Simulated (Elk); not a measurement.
## Band table of CsBr

```
Cs Br
1.0
     4.28600    0.00000    0.00000
     0.00000    4.28600    0.00000
     0.00000    0.00000    4.28600
Cs Br
1 1
Direct
  0.00000 0.00000 0.00000
  0.50000 0.50000 0.50000
```

The cell is entry 9008788 of the Crystallography Open Database, unrelaxed; the entry departs somewhat from later or room-temperature determinations.

Computed with Elk 11.2.3 (with local patches); functional PBE, scalar-relativistic. Settings: a Γ-centred 7×7×7 k mesh, Fermi–Dirac smearing of 0.054 eV, R·Kmax = 7.5, lmax = 8, sphere radii Cs 3.08, Br 2.64 bohr, no spin polarisation. Methods: all-electron APW+lo with Dirac cores.

Spin–orbit coupling is left out of the bands (the Dirac cores keep it), which matters for the heavy atoms. The Elk basis is close to the shipped one, so empty levels can be off by a tenth of an eV or more.

Path points, in fractions of the reciprocal vectors: Γ (0.000, 0.000, 0.000), X (0.000, 0.500, 0.000), M (0.500, 0.500, 0.000), R (0.500, 0.500, 0.500). The distance column jumps between branches of the path. Levels in eV from the valence-band top; bands 11 to 21, counted from the lowest band of the run. The gap is 4.57 eV.

```
# k(1/Å) point b11 b12 b13 b14 b15 b16 b17 b18 b19 b20 b21
0.000 Γ -19.73 -12.37 -6.33 -6.33 -6.33 0.00 0.00 0.00 4.57 4.97 4.97
0.122 - -19.73 -12.37 -6.35 -6.32 -6.32 -0.12 -0.01 -0.01 4.75 5.02 5.13
0.244 - -19.72 -12.38 -6.43 -6.30 -6.30 -0.41 -0.05 -0.05 5.15 5.22 5.57
0.366 - -19.70 -12.38 -6.53 -6.27 -6.27 -0.74 -0.10 -0.10 5.36 5.87 6.22
0.489 - -19.69 -12.39 -6.62 -6.25 -6.25 -1.04 -0.15 -0.15 5.62 6.56 6.95
0.611 - -19.68 -12.39 -6.68 -6.23 -6.23 -1.24 -0.19 -0.19 5.87 7.12 7.58
0.733 X -19.68 -12.39 -6.71 -6.22 -6.22 -1.31 -0.21 -0.21 5.99 7.36 7.82
0.855 - -19.67 -12.38 -6.72 -6.27 -6.21 -1.26 -0.24 -0.20 6.05 7.33 7.50
0.977 - -19.67 -12.36 -6.76 -6.41 -6.20 -1.11 -0.32 -0.16 6.09 6.89 7.43
1.099 - -19.65 -12.33 -6.81 -6.59 -6.18 -0.93 -0.41 -0.11 5.91 6.34 7.95
1.222 - -19.64 -12.30 -6.86 -6.76 -6.17 -0.75 -0.50 -0.06 5.62 5.91 7.59
1.344 - -19.63 -12.28 -6.90 -6.87 -6.16 -0.61 -0.55 -0.02 5.40 5.64 7.35
1.466 M -19.63 -12.27 -6.91 -6.91 -6.15 -0.57 -0.57 0.00 5.32 5.54 7.27
1.588 - -19.63 -12.28 -6.90 -6.88 -6.16 -0.61 -0.55 -0.02 5.40 5.64 7.31
1.710 - -19.64 -12.30 -6.84 -6.78 -6.17 -0.70 -0.51 -0.05 5.56 5.91 7.44
1.832 - -19.66 -12.33 -6.76 -6.64 -6.19 -0.79 -0.45 -0.09 5.74 6.20 7.64
1.954 - -19.68 -12.35 -6.66 -6.51 -6.22 -0.79 -0.36 -0.10 5.83 6.22 7.23
2.076 - -19.69 -12.37 -6.55 -6.41 -6.25 -0.68 -0.26 -0.09 5.68 5.94 6.41
2.198 - -19.71 -12.37 -6.45 -6.35 -6.28 -0.47 -0.15 -0.06 5.39 5.46 5.74
2.320 - -19.72 -12.37 -6.37 -6.33 -6.31 -0.21 -0.06 -0.03 4.94 5.13 5.26
2.442 - -19.73 -12.37 -6.33 -6.33 -6.32 -0.03 -0.01 0.00 4.61 4.99 5.00
2.503 Γ -19.73 -12.37 -6.33 -6.33 -6.33 0.00 0.00 0.00 4.57 4.97 4.97
2.563 - -19.73 -12.37 -6.33 -6.33 -6.32 -0.02 -0.01 -0.01 4.61 5.00 5.00
2.684 - -19.72 -12.37 -6.35 -6.35 -6.31 -0.19 -0.05 -0.05 4.94 5.19 5.19
2.805 - -19.71 -12.37 -6.39 -6.39 -6.31 -0.39 -0.14 -0.14 5.46 5.56 5.56
2.926 - -19.69 -12.36 -6.45 -6.45 -6.34 -0.53 -0.26 -0.26 6.04 6.07 6.07
3.047 - -19.67 -12.34 -6.51 -6.51 -6.41 -0.56 -0.41 -0.41 6.62 6.65 6.65
3.168 - -19.65 -12.31 -6.57 -6.57 -6.52 -0.58 -0.58 -0.53 6.99 7.21 7.21
3.289 - -19.63 -12.28 -6.63 -6.63 -6.62 -0.75 -0.75 -0.55 6.80 7.60 7.60
3.409 - -19.61 -12.24 -6.70 -6.67 -6.67 -0.91 -0.91 -0.69 6.89 7.83 7.83
3.530 - -19.60 -12.22 -6.73 -6.70 -6.70 -1.05 -1.05 -0.90 7.34 8.07 8.07
3.651 - -19.59 -12.20 -6.73 -6.72 -6.72 -1.14 -1.14 -1.09 7.98 8.28 8.28
3.772 R -19.59 -12.19 -6.73 -6.73 -6.73 -1.17 -1.17 -1.17 8.37 8.37 8.37
3.894 - -19.59 -12.20 -6.74 -6.72 -6.71 -1.14 -1.13 -1.09 8.03 8.14 8.34
4.016 - -19.60 -12.22 -6.77 -6.70 -6.67 -1.06 -1.03 -0.89 7.46 7.64 8.28
4.138 - -19.61 -12.24 -6.80 -6.65 -6.60 -0.93 -0.92 -0.63 6.95 7.15 7.86
4.260 - -19.63 -12.27 -6.81 -6.58 -6.51 -0.87 -0.77 -0.37 6.63 6.86 7.31
4.382 - -19.64 -12.31 -6.80 -6.49 -6.41 -0.92 -0.60 -0.21 6.60 6.82 6.83
4.504 - -19.66 -12.35 -6.77 -6.38 -6.33 -1.05 -0.43 -0.15 6.42 6.86 7.02
4.626 - -19.67 -12.37 -6.73 -6.28 -6.26 -1.20 -0.29 -0.17 6.15 7.24 7.32
4.748 - -19.68 -12.39 -6.71 -6.23 -6.22 -1.30 -0.22 -0.20 6.01 7.35 7.75
4.809 X -19.68 -12.39 -6.71 -6.22 -6.22 -1.31 -0.21 -0.21 5.99 7.36 7.82
5.845 R -19.59 -12.19 -6.73 -6.73 -6.73 -1.17 -1.17 -1.17 8.37 8.37 8.37
5.958 - -19.59 -12.20 -6.74 -6.74 -6.70 -1.13 -1.13 -1.11 8.18 8.20 8.20
6.071 - -19.60 -12.21 -6.77 -6.77 -6.61 -1.04 -1.04 -0.96 7.70 7.87 7.92
6.184 - -19.61 -12.23 -6.81 -6.81 -6.49 -0.91 -0.91 -0.73 6.97 7.07 7.67
6.296 - -19.62 -12.25 -6.86 -6.86 -6.35 -0.76 -0.76 -0.45 6.20 6.42 7.47
6.409 - -19.63 -12.26 -6.89 -6.89 -6.23 -0.64 -0.64 -0.19 5.65 5.89 7.34
6.522 - -19.63 -12.27 -6.91 -6.91 -6.16 -0.58 -0.58 -0.03 5.36 5.58 7.27
6.578 M -19.63 -12.27 -6.91 -6.91 -6.15 -0.57 -0.57 0.00 5.32 5.54 7.27
```

The Elk run behind this (2 atoms in its input) needed 22 s on one thread of Arm Neoverse V1. The command was `OMP_NUM_THREADS=1 elk`. The host was shared with other jobs, which can slow a run.
